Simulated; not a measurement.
Crystal: BiO.

```
Bi O
1.0
     1.99990    1.15464    3.12233
    -1.99990    1.15464    3.12233
     0.00000   -2.30928    3.12233
Bi O
1 1
Direct
  0.00727 0.00727 0.00727
  0.26773 0.26773 0.26773
```

The cell comes from a database or a generator and needn't be the stable form of this composition.

Base run:

- Program: an electronic-structure code
- Functional: r2SCAN
- Potentials or basis: built-in PAW
- Cutoff: 500 eV
- Density cutoff: 2000 eV
- k mesh: 8 × 8 × 8
- Occupations: fermi-dirac, width 0.05 eV
- Spin: no spin polarisation

Its results: band gap on the k mesh none (metal or under the smearing width); pressure -2.0 GPa; largest force 0.023 eV/Å.

The run is repeated on the same cell with these changes: functional from r2SCAN to PBE; cutoff from 500 eV to 420 eV; density cutoff from 2000 eV to 1680 eV. What comes out?

Band gap on the k mesh none (metal or under the smearing width); pressure 0.4 GPa; largest force 0.014 eV/Å.

Caveats: spin-orbit coupling is left out, which moves the levels of the heavy elements; an odd number of electrons without spin polarisation forces a metal; a magnetic or distorted state may lie lower; the PAW data sets come from PBE, with cores solved anew for the run's functional, which leaves a small shift of forces and pressure (some runs).

Not every run made on this cell is shown here.

Wall times with 2 atoms in the input: PBE band structure, 6.2 s; r2SCAN band structure, 9.7 s. They ran on 2 threads of Arm Neoverse V2. Launch command: `dft run input.yaml --threads 2 --pin off --max-ram 5632MiB --backend cpu --events-out ev --progress --plain --runs-dir out`. This isn't a like-for-like benchmark. The hosts were shared, and the program was a development build.
